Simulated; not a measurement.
**TlBiS2: eigenvalues along the path**

```xyz
4
Lattice="2.0520 1.1848 7.2907 -2.0520 1.1848 7.2907 0.0000 -2.3695 7.2907" Properties=species:S:1:pos:R:3 pbc="T T T"
Tl    0.0000    0.0000   10.9360
Bi    0.0000    0.0000    0.0000
S     0.0000    0.0000    5.7392
S     0.0000    0.0000   16.1328
```

Atoms are numbered in the order listed.

Structure: COD 2209681, as refined from experiment and not relaxed.

No spin–orbit coupling, which matters for the heavy atoms here.

Theory: DFT, PBE, all-electron LAPW, scalar-relativistic.

Settings: a Γ-centred 8×8×8 k mesh, Fermi–Dirac smearing of 0.03 eV, basis error target 1 meV/atom, no spin polarisation.

Path points, in fractions of the reciprocal vectors: Γ (0.000, 0.000, 0.000), T (0.500, 0.500, 0.500), H2 (0.816, 0.184, 0.500), H0 (0.500, -0.184, 0.184), L (0.500, 0.000, 0.000), S0 (0.342, -0.342, 0.000), S2 (0.658, 0.000, 0.342), F (0.500, 0.000, 0.500). Levels in eV from the valence-band top; bands 36 to 58, counted from the lowest band of the run. The gap is 0.35 eV, direct at Γ (so small a gap may close at points that the mesh and path miss).

```
# k(1/Å) point b36 b37 b38 b39 b40 b41 b42 b43 b44 b45 b46 b47 b48 b49 b50 b51 b52 b53 b54 b55 b56 b57 b58
0.000 Γ -14.20 -12.34 -10.79 -10.79 -10.76 -10.70 -10.70 -9.08 -5.41 -2.27 -2.25 -2.25 -1.67 -1.67 0.00 0.35 1.91 1.91 5.53 6.33 6.33 6.77 7.02
0.054 - -14.20 -12.35 -10.79 -10.79 -10.76 -10.70 -10.70 -9.06 -5.44 -2.25 -2.25 -2.25 -1.68 -1.68 -0.05 0.41 1.92 1.92 5.43 6.27 6.27 6.84 7.05
0.108 - -14.19 -12.37 -10.79 -10.79 -10.76 -10.70 -10.70 -9.02 -5.50 -2.25 -2.25 -2.19 -1.69 -1.69 -0.16 0.54 1.95 1.95 5.17 6.13 6.13 6.97 7.13
0.162 - -14.18 -12.40 -10.79 -10.79 -10.76 -10.70 -10.70 -8.95 -5.59 -2.24 -2.24 -2.11 -1.70 -1.70 -0.28 0.69 1.99 1.99 4.87 5.95 5.95 7.08 7.21
0.215 - -14.17 -12.44 -10.79 -10.79 -10.76 -10.70 -10.70 -8.87 -5.70 -2.23 -2.23 -2.01 -1.72 -1.72 -0.39 0.85 2.04 2.04 4.57 5.76 5.76 7.15 7.30
0.269 - -14.16 -12.48 -10.79 -10.79 -10.76 -10.70 -10.70 -8.79 -5.80 -2.22 -2.22 -1.91 -1.74 -1.74 -0.50 1.00 2.10 2.10 4.29 5.60 5.60 7.19 7.39
0.323 - -14.15 -12.51 -10.79 -10.79 -10.76 -10.70 -10.70 -8.72 -5.90 -2.21 -2.21 -1.81 -1.75 -1.75 -0.59 1.13 2.14 2.14 4.07 5.47 5.47 7.22 7.46
0.377 - -14.14 -12.53 -10.79 -10.79 -10.76 -10.70 -10.70 -8.67 -5.96 -2.20 -2.20 -1.76 -1.76 -1.75 -0.65 1.22 2.17 2.17 3.93 5.38 5.38 7.26 7.50
0.431 T -14.14 -12.53 -10.79 -10.79 -10.76 -10.70 -10.70 -8.65 -5.98 -2.20 -2.20 -1.77 -1.77 -1.73 -0.67 1.25 2.19 2.19 3.87 5.35 5.35 7.28 7.44
0.552 - -14.10 -12.51 -10.80 -10.79 -10.75 -10.70 -10.70 -8.69 -5.96 -2.63 -2.38 -1.90 -1.78 -1.33 -0.52 1.31 1.94 2.23 4.19 5.05 5.36 7.15 7.16
0.673 - -13.98 -12.44 -10.81 -10.78 -10.74 -10.71 -10.70 -8.82 -5.90 -3.13 -2.81 -2.07 -1.85 -0.99 -0.48 1.53 1.71 2.39 4.57 4.68 5.26 6.81 6.93
0.793 - -13.78 -12.34 -10.82 -10.76 -10.73 -10.72 -10.71 -9.06 -5.85 -3.49 -3.20 -2.28 -2.02 -1.01 -0.78 1.87 1.94 2.66 4.24 4.89 5.00 6.46 6.92
0.914 - -13.51 -12.22 -10.83 -10.75 -10.73 -10.71 -10.69 -9.38 -5.83 -3.70 -3.39 -2.54 -2.29 -1.30 -1.17 2.22 2.46 2.98 4.08 4.43 5.10 6.14 6.94
1.035 - -13.19 -12.13 -10.84 -10.74 -10.73 -10.71 -10.67 -9.77 -5.86 -3.85 -3.39 -2.78 -2.52 -1.89 -1.31 2.54 2.98 3.20 4.03 4.05 4.93 5.97 7.03
1.156 - -12.83 -12.07 -10.84 -10.73 -10.72 -10.71 -10.65 -10.17 -5.86 -4.08 -3.54 -2.76 -2.55 -2.39 -1.41 2.78 3.14 3.22 3.96 4.13 4.71 6.07 7.21
1.277 - -12.50 -12.08 -10.85 -10.72 -10.69 -10.69 -10.65 -10.51 -5.78 -4.33 -3.86 -3.04 -2.44 -2.17 -1.42 2.69 2.83 3.34 3.90 4.33 4.84 6.39 7.43
1.398 H2 -12.24 -12.14 -10.92 -10.73 -10.69 -10.69 -10.64 -10.62 -5.63 -4.52 -4.13 -3.45 -2.41 -1.64 -1.25 2.36 2.40 3.59 3.73 4.44 5.17 6.90 7.67
1.435 - -12.23 -12.15 -10.92 -10.73 -10.70 -10.69 -10.64 -10.61 -5.61 -4.54 -4.13 -3.48 -2.41 -1.64 -1.19 2.17 2.53 3.57 3.78 4.42 5.21 6.95 7.69
1.473 - -12.21 -12.16 -10.93 -10.73 -10.70 -10.69 -10.64 -10.61 -5.59 -4.58 -4.10 -3.52 -2.40 -1.67 -1.09 2.00 2.67 3.50 3.87 4.35 5.25 7.00 7.70
1.511 - -12.20 -12.17 -10.94 -10.73 -10.70 -10.69 -10.64 -10.60 -5.58 -4.61 -4.07 -3.56 -2.39 -1.71 -1.00 1.88 2.76 3.44 3.95 4.28 5.28 7.03 7.71
1.549 - -12.19 -12.18 -10.94 -10.73 -10.70 -10.69 -10.64 -10.60 -5.58 -4.62 -4.06 -3.57 -2.39 -1.72 -0.97 1.84 2.80 3.41 4.00 4.23 5.29 7.04 7.72
1.586 - -12.20 -12.17 -10.94 -10.73 -10.70 -10.69 -10.64 -10.60 -5.58 -4.61 -4.07 -3.56 -2.39 -1.71 -1.00 1.88 2.76 3.44 3.95 4.28 5.28 7.03 7.71
1.624 - -12.21 -12.16 -10.93 -10.73 -10.70 -10.69 -10.64 -10.61 -5.59 -4.58 -4.10 -3.52 -2.40 -1.67 -1.09 2.00 2.67 3.50 3.87 4.35 5.25 7.00 7.70
1.662 - -12.23 -12.15 -10.92 -10.73 -10.70 -10.69 -10.64 -10.61 -5.61 -4.54 -4.13 -3.48 -2.41 -1.64 -1.19 2.17 2.53 3.57 3.78 4.42 5.21 6.95 7.69
1.700 H0 -12.24 -12.14 -10.92 -10.73 -10.69 -10.69 -10.64 -10.62 -5.63 -4.52 -4.13 -3.45 -2.41 -1.64 -1.25 2.36 2.40 3.59 3.73 4.44 5.17 6.90 7.67
1.770 - -12.19 -12.17 -10.96 -10.74 -10.71 -10.69 -10.63 -10.58 -5.54 -4.56 -4.20 -3.65 -2.46 -1.35 -1.10 2.09 2.26 3.66 3.74 4.42 5.30 7.27 7.67
1.841 - -12.25 -12.15 -10.96 -10.75 -10.70 -10.69 -10.62 -10.53 -5.50 -4.53 -4.15 -3.83 -2.53 -1.11 -0.98 1.89 2.18 3.60 3.86 4.36 5.35 7.25 7.68
1.911 - -12.31 -12.19 -10.92 -10.77 -10.70 -10.69 -10.61 -10.48 -5.52 -4.45 -4.06 -3.89 -2.61 -0.98 -0.97 1.82 2.17 3.56 3.96 4.29 5.31 6.84 8.12
1.982 - -12.37 -12.24 -10.87 -10.78 -10.70 -10.69 -10.60 -10.44 -5.58 -4.29 -4.14 -3.65 -2.69 -1.11 -0.99 1.91 2.22 3.52 4.04 4.27 5.21 6.47 8.51
2.052 - -12.41 -12.29 -10.82 -10.80 -10.70 -10.68 -10.59 -10.40 -5.64 -4.23 -4.08 -3.31 -2.76 -1.37 -1.13 2.13 2.31 3.47 4.11 4.34 5.08 6.11 8.30
2.123 - -12.45 -12.34 -10.81 -10.77 -10.70 -10.67 -10.59 -10.38 -5.69 -4.30 -3.83 -2.93 -2.81 -1.68 -1.39 2.36 2.41 3.43 4.17 4.51 4.97 5.79 7.78
2.193 - -12.47 -12.37 -10.81 -10.74 -10.70 -10.67 -10.59 -10.38 -5.72 -4.35 -3.59 -2.86 -2.53 -1.96 -1.72 2.39 2.67 3.39 4.21 4.73 4.88 5.54 7.34
2.264 L -12.48 -12.38 -10.82 -10.73 -10.70 -10.67 -10.59 -10.37 -5.73 -4.36 -3.48 -2.89 -2.22 -2.08 -2.01 2.40 2.78 3.37 4.22 4.84 4.85 5.45 7.15
2.376 - -12.71 -12.24 -10.82 -10.72 -10.70 -10.67 -10.61 -10.26 -5.69 -4.52 -3.44 -2.73 -2.11 -2.00 -1.99 2.34 2.69 3.34 4.16 4.86 4.93 5.48 7.22
2.488 - -13.04 -12.16 -10.81 -10.72 -10.70 -10.69 -10.64 -10.00 -5.64 -4.71 -3.35 -2.57 -1.95 -1.91 -1.61 2.14 2.53 3.25 4.13 4.93 5.01 5.53 7.40
2.600 - -13.36 -12.16 -10.81 -10.72 -10.70 -10.70 -10.66 -9.69 -5.72 -4.54 -3.19 -2.47 -1.88 -1.69 -1.14 1.95 2.37 3.08 4.20 4.96 5.05 5.59 7.67
2.712 - -13.65 -12.21 -10.80 -10.74 -10.71 -10.71 -10.67 -9.42 -5.81 -4.08 -2.98 -2.39 -1.81 -1.42 -1.00 1.98 2.27 2.83 4.28 4.83 5.22 5.73 7.68
2.824 - -13.88 -12.26 -10.80 -10.76 -10.73 -10.70 -10.68 -9.24 -5.78 -3.46 -2.75 -2.31 -1.74 -1.37 -0.96 1.61 2.53 2.70 4.23 4.95 5.47 5.96 7.39
2.936 - -14.06 -12.30 -10.79 -10.78 -10.74 -10.70 -10.69 -9.13 -5.65 -2.80 -2.51 -2.23 -1.72 -1.69 -0.60 1.10 2.22 2.66 4.65 5.29 5.78 6.30 7.18
3.047 - -14.17 -12.33 -10.79 -10.79 -10.75 -10.70 -10.70 -9.09 -5.49 -2.34 -2.33 -2.18 -1.86 -1.67 -0.21 0.60 2.00 2.18 5.33 5.82 6.12 6.71 6.98
3.159 Γ -14.20 -12.34 -10.79 -10.79 -10.76 -10.70 -10.70 -9.08 -5.41 -2.27 -2.25 -2.25 -1.67 -1.67 0.00 0.35 1.91 1.91 5.53 6.33 6.33 6.77 7.02
3.290 - -14.15 -12.33 -10.79 -10.79 -10.75 -10.70 -10.69 -9.09 -5.51 -2.42 -2.23 -2.22 -1.94 -1.67 -0.28 0.69 2.05 2.25 5.29 5.65 6.01 6.86 6.86
3.421 - -14.00 -12.29 -10.79 -10.77 -10.74 -10.70 -10.68 -9.17 -5.72 -2.99 -2.43 -2.27 -2.05 -1.50 -0.67 1.22 2.47 2.82 4.63 4.72 5.48 6.77 6.91
3.552 - -13.76 -12.23 -10.78 -10.76 -10.72 -10.71 -10.65 -9.34 -5.85 -3.66 -2.97 -2.55 -1.87 -1.15 -0.86 1.61 2.79 2.80 4.16 4.42 5.06 6.75 6.86
3.683 - -13.43 -12.17 -10.78 -10.76 -10.72 -10.69 -10.61 -9.63 -5.80 -4.21 -3.62 -2.90 -1.70 -0.92 -0.76 1.89 2.06 2.64 4.37 4.53 4.97 6.76 6.82
3.814 - -13.04 -12.14 -10.79 -10.78 -10.73 -10.67 -10.58 -9.99 -5.57 -4.56 -4.19 -3.30 -1.65 -0.94 -0.54 1.50 2.03 2.54 4.34 4.55 5.25 6.89 7.01
3.945 - -12.64 -12.13 -10.86 -10.76 -10.72 -10.67 -10.58 -10.31 -5.33 -4.67 -4.47 -3.72 -1.79 -0.96 -0.75 1.55 2.14 2.62 4.17 4.60 5.42 7.06 7.38
4.076 - -12.30 -12.15 -10.96 -10.75 -10.72 -10.68 -10.60 -10.51 -5.43 -4.57 -4.14 -4.09 -2.08 -1.25 -0.97 2.08 2.12 2.89 4.12 4.52 5.42 7.25 7.68
4.207 S0 -12.19 -12.18 -10.94 -10.73 -10.70 -10.69 -10.64 -10.60 -5.58 -4.62 -4.06 -3.57 -2.39 -1.72 -0.97 1.84 2.80 3.41 4.00 4.23 5.29 7.04 7.72
4.243 - -12.19 -12.17 -10.94 -10.73 -10.70 -10.69 -10.64 -10.60 -5.58 -4.61 -4.08 -3.58 -2.39 -1.68 -0.99 1.88 2.73 3.43 3.96 4.29 5.29 7.07 7.72
4.280 - -12.19 -12.17 -10.94 -10.73 -10.70 -10.69 -10.63 -10.60 -5.57 -4.58 -4.13 -3.58 -2.41 -1.60 -1.05 1.97 2.60 3.50 3.88 4.36 5.27 7.09 7.72
4.316 - -12.19 -12.17 -10.94 -10.73 -10.70 -10.69 -10.63 -10.60 -5.57 -4.56 -4.17 -3.57 -2.42 -1.51 -1.12 2.09 2.44 3.59 3.78 4.42 5.26 7.10 7.73
4.353 - -12.19 -12.17 -10.95 -10.73 -10.70 -10.69 -10.63 -10.60 -5.57 -4.55 -4.18 -3.57 -2.43 -1.47 -1.16 2.20 2.32 3.68 3.69 4.44 5.26 7.11 7.73
4.389 - -12.19 -12.17 -10.94 -10.73 -10.70 -10.69 -10.63 -10.60 -5.57 -4.56 -4.17 -3.57 -2.42 -1.51 -1.12 2.09 2.44 3.59 3.78 4.42 5.26 7.10 7.73
4.425 - -12.19 -12.17 -10.94 -10.73 -10.70 -10.69 -10.63 -10.60 -5.57 -4.58 -4.13 -3.58 -2.41 -1.60 -1.05 1.97 2.60 3.50 3.88 4.36 5.27 7.09 7.72
4.462 - -12.19 -12.17 -10.94 -10.73 -10.70 -10.69 -10.64 -10.60 -5.58 -4.61 -4.08 -3.58 -2.39 -1.68 -0.99 1.88 2.73 3.43 3.96 4.29 5.29 7.07 7.72
4.498 S2 -12.19 -12.18 -10.94 -10.73 -10.70 -10.69 -10.64 -10.60 -5.58 -4.62 -4.06 -3.57 -2.39 -1.72 -0.97 1.84 2.80 3.41 4.00 4.23 5.29 7.04 7.72
4.558 - -12.22 -12.20 -10.90 -10.72 -10.70 -10.67 -10.65 -10.60 -5.60 -4.75 -3.88 -3.34 -2.50 -1.89 -0.95 1.68 3.15 3.51 3.97 4.02 5.30 6.71 7.80
4.619 - -12.25 -12.24 -10.88 -10.71 -10.71 -10.67 -10.66 -10.55 -5.58 -4.87 -3.70 -3.18 -2.56 -1.97 -0.91 1.51 3.28 3.44 3.82 4.19 5.36 6.39 7.95
4.679 - -12.30 -12.28 -10.87 -10.72 -10.71 -10.68 -10.67 -10.46 -5.53 -4.98 -3.55 -3.15 -2.54 -1.96 -0.83 1.34 2.93 3.37 3.92 4.48 5.47 6.12 8.12
4.740 - -12.36 -12.30 -10.88 -10.73 -10.71 -10.68 -10.67 -10.36 -5.45 -5.07 -3.48 -3.23 -2.40 -1.89 -0.71 1.15 2.58 3.11 4.16 4.74 5.60 5.93 8.31
4.800 - -12.41 -12.33 -10.88 -10.74 -10.72 -10.68 -10.67 -10.28 -5.35 -5.15 -3.47 -3.36 -2.18 -1.81 -0.54 0.96 2.28 2.85 4.31 4.95 5.74 5.84 8.48
4.861 - -12.44 -12.34 -10.89 -10.74 -10.72 -10.68 -10.67 -10.22 -5.25 -5.20 -3.49 -3.48 -1.94 -1.76 -0.37 0.75 2.06 2.63 4.37 5.10 5.84 5.87 8.63
4.921 - -12.47 -12.36 -10.89 -10.74 -10.72 -10.68 -10.67 -10.19 -5.23 -5.17 -3.59 -3.50 -1.74 -1.73 -0.24 0.58 1.92 2.49 4.36 5.19 5.89 5.96 8.71
4.981 F -12.48 -12.36 -10.90 -10.75 -10.72 -10.68 -10.67 -10.17 -5.24 -5.14 -3.63 -3.51 -1.72 -1.67 -0.20 0.51 1.88 2.43 4.35 5.22 5.92 6.00 8.74
```

Run time: the run behind this (4 atoms in its input) took 1.8 min of wall time on one thread (processor not recorded). Command: `dft run input.yaml --threads 1 --pin off --max-ram 3072MiB --backend cpu --events-out ev --progress --plain --runs-dir out`. The program was a development build.
